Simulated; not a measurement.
**TiH2: stationary points along a deformation path**

Method: DFT r2SCAN, scalar-relativistic, plane waves, PAW. The runs took a 500 eV cutoff, a Γ-centred 24×24×24 mesh and Gaussian smearing (0.15 eV). No spin polarisation. Energies are free energies at this smearing, counted from the undisturbed cell; pressure is positive in compression.

The undisturbed cell (as given, not relaxed at this level; it stands at -2.8 GPa, and it needn't be the usual structure):

```xyz
3
Lattice="-1.5965 1.5965 2.1335 1.5965 -1.5965 2.1335 1.5965 1.5965 -2.1335" Properties=species:S:1:pos:R:3 pbc="T T T"
Ti    0.0000    0.0000    0.0000
H     0.0000    1.5965    1.0668
H     1.5965    0.0000    1.0668
```

At fixed volume and fractional coordinates, lengths along (0.000, 0.000, 1.000) are scaled against those across it; ρ is that ratio over its starting value. V = 7.251 Å³/atom. Δσ is the stress along the axis less the mean stress across it (compression positive).

```
    ρ  ΔE (meV/atom)  Δσ (GPa) space group
0.800           75.6     26.73       I4/mmm
0.850           35.2     17.54       I4/mmm
0.920            6.4      6.91       I4/mmm
0.960            0.6      2.20       I4/mmm
1.000            0.0     -0.80       I4/mmm
1.050            1.4     -0.37       I4/mmm
1.100            0.6      1.06       I4/mmm
1.200            5.1     -6.23       I4/mmm
1.300           34.1    -18.14       I4/mmm
```

Q: How does the stress give the slope of the energy, and where is the energy stationary?

A: Along the path d ln(length) is 2/3 d ln ρ on the axis and −1/3 d ln ρ across it, so dE/d ln ρ = −(2/3) V Δσ: the energy falls with ρ where Δσ is positive. Δσ vanishes or changes sign between ρ = 0.960 and 1.000, a minimum (near 0.99 by linear interpolation); between ρ = 1.050 and 1.100, a maximum (near 1.06 by linear interpolation); between ρ = 1.100 and 1.200, a minimum (near 1.11 by linear interpolation). Pairs of stationary points between two samples would go unseen, and could change a minimum read from distant neighbours into a maximum.

Q: Integrate that slope from ρ = 1 to 1.200 by the trapezoid rule.

A: With V/N in Å³ and 1 eV/Å³ = 160.2 GPa the slopes at ρ = 1.000, 1.050, 1.100, 1.200 are 24, 11, -32, 188 meV/atom per unit of ln ρ. The steps add 0.9 + (-0.5) + 6.8 = 7.2 meV/atom, against 5.1 from the energies; the trapezoid rule misses the curvature of the slope within each step.

In a metal these slopes depend on the k mesh and the smearing.

Cost: 9 runs of about 4.7 core-minutes in all, on Arm Neoverse V1 (shared hosts).